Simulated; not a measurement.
**Sn–S: is SnS2 on the hull?**

Computed with DFT PBE, scalar-relativistic, plane waves, PAW. Settings: cutoff 420 eV, Γ-centred meshes spaced at most about 0.3 Å⁻¹ (2π included), Gaussian smearing. No spin polarisation.

Energies over the elements count from the elements' standard structures at the same level, with no fitted energy shifts. The references include grey tin.

Temperature and zero-point effects are left out. No dispersion correction is applied, so the spacing and binding between layers, chains or molecules are poorly described (SnS Pnma, Sn2S3 Pnma, SnS2 P-3m1). The reference form of S is held partly by dispersion forces, which this level lacks.

The table holds the lowest structure computed at each composition within 0.1 eV/atom of the hull, and the phase in question; other known phases may be missing.

```csv
phase,form,source,x(S),ΔE_f (eV/atom)
Sn,element,-,0.0000,0.000
SnS,"GeS type, Pnma",COD,0.5000,-0.457
Sn2S3,Pnma,"Materials Project, matches COD",0.6000,-0.410
SnS2,"cadmium iodide type, P-3m1","Materials Project, matches COD",0.6667,?
S,element,-,1.0000,-0.001
```

The lowest database cell of S (-0.001) lies slightly below the reference, hence the non-zero entry.

**Question.** Below what formation energy would SnS2 be stable against the other rows?

**Answer.** The lowest mixture at x = 0.6667 joins Sn2S3 (x = 0.6000) and S (x = 1.0000). The lever rule gives a share t = (0.6667 − 0.6000)/(1.0000 − 0.6000) = 0.167 of the atoms in S, so the tie line stands at -0.410 + 0.167 × (-0.001 − (-0.410)) = -0.342 eV/atom.

**Question.** Does it get there?

**Answer.** The cell (cadmium iodide type, P-3m1; a = 3.702 Å, c = 6.957 Å) has -0.385 eV/atom, 43 meV/atom below the line. So it is stable against the phases computed.
